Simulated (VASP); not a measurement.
The system is InCl.

```
CELL_PARAMETERS angstrom
2.20572 -6.21994 0.00000
2.20572 6.21994 0.00000
0.00000 0.00000 4.54415
ATOMIC_POSITIONS crystal
In 0.38638 0.61362 0.25010
In 0.61362 0.38638 0.75010
Cl 0.15554 0.84446 0.26590
Cl 0.84446 0.15554 0.76590
```

The cell comes from a database or a generator and needn't be the stable form of this composition.

```yaml
Program: VASP 6.6.1
Task: relaxation of cell and atoms
Functional: LDA
Potentials_or_basis: VASP PAW LDA potentials, release 64 (In_d, Cl)
Cutoff: 600 eV
k_mesh: 8 × 8 × 6
Occupations: gaussian, width 0.02 eV
Spin: no spin polarisation
```

At the start: pressure -3.4 GPa; volume 31.17 Å³/atom.

Question: Where does the relaxation end?

Answer: Over 20 steps the energy falls by 61.8 meV/atom and the volume is 25.93 Å³/atom (-16.8 %); space group Cmcm (No. 63, to 0.05 Å).

The path:
```tsv
step	energy change (eV)	largest force (eV/Å)	pressure (GPa)	volume (Å³)
1	0.0000	0.1902	-3.39	124.69
2	-0.1810	0.1475	-1.41	113.17
3	-0.2032	0.3261	-0.22	108.58
4	-0.2034	0.3432	-0.11	108.19
5	-0.2172	0.2793	-0.07	107.22
6	-0.2321	0.1240	0.25	104.43
7	-0.2407	0.0633	-0.09	104.72
8	-0.2427	0.0501	-0.31	104.94
9	-0.2456	0.0161	0.13	103.51
10	-0.2456	0.0180	0.09	103.62
11	-0.2461	0.0148	0.01	103.89
12	-0.2463	0.0173	-0.06	104.10
13	-0.2467	0.0146	-0.01	103.95
14	-0.2468	0.0144	0.02	103.86
15	-0.2469	0.0258	0.08	103.67
16	-0.2470	0.0135	-0.01	103.90
17	-0.2470	0.0149	-0.01	103.87
18	-0.2471	0.0104	-0.01	103.84
19	-0.2471	0.0079	0.00	103.73
20	-0.2472	0.0049	0.01	103.72
```

Final structure:
```
In Cl
1.0
     2.06546   -5.82466    0.00000
     2.06546    5.82466    0.00000
     0.00000    0.00000    4.31047
In Cl
2 2
Direct
  0.39503 0.60497 0.25669
  0.60497 0.39503 0.75669
  0.15509 0.84491 0.25931
  0.84491 0.15509 0.75931
```

Caveat: the volume moved by over 15 % at a fixed basis, so the end points are rough.

The LDA cell relaxation behind this (4 atoms in its input) took 53 min of wall time on one MPI rank of Intel Xeon 6975P-C (Granite Rapids). Command: `mpirun -np 1 vasp_std > vasp.out`. The host was shared with other jobs.
